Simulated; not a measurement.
Runs of the program on Se. Symmetry: P3_121, No. 152, trigonal system. The conventional cell has a = 4.366 Å, b = 4.366 Å, c = 4.954 Å, α = 90.00°, β = 90.00°, γ = 120.00°. Se (site symmetry 2) has 2 Se at 2.37 Å as nearest neighbours.

```tsv
level	gap on the mesh (eV)	pressure (GPa)	relaxed volume (Å³/atom)
PBEsol+D3(BJ)	(b)	0.0	22.39
PBEsol+D3(BJ)-ATM	0.82	0.0	22.57
PBEsol	(a)	0.0	24.11
PBEsol+D4	(c)	0.0	22.87
```

Alike in all rows: task relaxation of cell and atoms; potentials or basis built-in PAW; no spin polarisation; cell relaxed; k mesh 7 × 7 × 6; cutoff (eV) 420; smearing fermi-dirac 0.05 eV.

Q: Estimate the missing entries.

A: (a) 0.90; (b) 0.81; (c) 0.84.

Caveats: odd divisions of the mesh miss points on the zone boundary, where band edges often lie, so the gap on the mesh can be too wide; the plane-wave basis is chosen anew once the cell has moved, so the energies of steps on either side of that aren't comparable; the PAW data sets come from PBE, with cores solved anew for the run's functional, which leaves a small shift of forces and pressure; the volume moved by over 15 % (some runs).

A k mesh can miss the band edges, and the runs leave out spin-orbit coupling on Se.

Timing: 4 timed runs behind this (inputs of 3 atoms) took 45 to 47 s of wall time each, on 2 threads of Arm Neoverse V1. Among them: PBEsol+D4 cell relaxation, 45 s; PBEsol cell relaxation, 47 s; PBEsol+D3(BJ) cell relaxation, 47 s. Each time covers all that its run computed. The hosts were shared, and the program was a development build.
